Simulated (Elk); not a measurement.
# Energy loss in MgSc (Pm-3m) at finite momentum

```xyz
2
Lattice="3.5965 0.0000 0.0000 0.0000 3.5965 0.0000 0.0000 0.0000 3.5965" Properties=species:S:1:pos:R:3 pbc="T T T"
Mg    0.0000    0.0000    0.0000
Sc    1.7982    1.7982    1.7982
```

Conventional cell: a = 3.596 Å, b = 3.596 Å, c = 3.596 Å, α = 90.00°, β = 90.00°, γ = 90.00°. Around Mg (atom 1) lie 8 Sc at 3.11 Å. Around Sc (atom 2) lie 8 Mg at 3.11 Å.

Unless marked otherwise, the numbers come from PBEsol, all-electron APW+lo in Elk 11.2.3 with local patches, scalar-relativistic. k mesh 6×6×6, line width of 0.109 eV, RKmax 7.5. Cell and positions are as listed in the database, not relaxed. The structure is one entry of a database and needn't be the stable phase.

Random-phase approximation with local fields up to 2.2 bohr⁻¹ and an energy cutoff (emaxrf) of 36 eV, q along [100], window to 25 eV, curves smoothed by a further Gaussian of 0.3 eV.

Question: Where does the highest loss peak inside the window lie at each momentum transfer?

Answer: 

```json
{"q (Å⁻¹)": "0.291", "peak (eV)": "12.52", "height": "5.03"}
{"q (Å⁻¹)": "0.582", "peak (eV)": "13.32", "height": "4.00"}
{"q (Å⁻¹)": "0.874", "peak (eV)": "14.62", "height": "2.82"}
```

The highest peak can change from one feature to another as q grows.

Question: Tabulate −Im 1/ε(q, E).

Answer: 

```csv
E (eV),q = 0.29,q = 0.58,q = 0.87
0.8,0.027,0.028,0.025
1.4,0.051,0.046,0.050
2.0,0.062,0.061,0.074
2.6,0.090,0.090,0.080
3.2,0.154,0.136,0.126
3.8,0.150,0.130,0.138
4.4,0.164,0.187,0.187
5.0,0.150,0.212,0.223
5.6,0.132,0.223,0.246
6.2,0.097,0.245,0.251
6.8,0.107,0.202,0.288
7.4,0.139,0.190,0.298
8.0,0.190,0.195,0.348
8.6,0.242,0.281,0.237
9.2,0.367,0.444,0.259
9.8,0.631,0.615,0.439
10.4,0.886,0.544,0.700
11.0,1.867,0.640,0.979
11.6,3.534,1.942,1.092
12.2,4.642,2.751,1.038
12.8,4.685,3.442,1.209
13.4,2.682,3.998,1.977
14.0,1.316,3.010,2.014
14.6,0.677,1.418,2.824
15.2,0.350,0.676,1.726
15.8,0.320,0.581,1.267
16.4,0.254,0.414,1.483
17.0,0.165,0.290,0.728
17.6,0.148,0.211,0.453
18.2,0.111,0.127,0.271
18.8,0.120,0.090,0.164
19.4,0.109,0.111,0.164
20.0,0.102,0.116,0.137
20.6,0.073,0.084,0.098
21.2,0.070,0.078,0.135
21.8,0.068,0.088,0.133
22.4,0.072,0.078,0.089
23.0,0.068,0.061,0.073
23.6,0.060,0.051,0.056
24.2,0.055,0.046,0.046
24.8,0.055,0.049,0.052
```

Caveats: coarse k mesh; this read-out of Elk was held against a second program or published values on a few crystals only; spectra summed at the mesh points alone; local fields cut at few waves; the k mesh is coarse, so small wiggles aren't features, and a higher peak can lie above the window.

Run times: 3 timed runs behind this (inputs of 2 atoms) needed 74 to 77 s of wall time each, on one thread of Arm Neoverse V2. Launch command: `OMP_NUM_THREADS=1 elk`. The hosts were shared, so the times are rough.
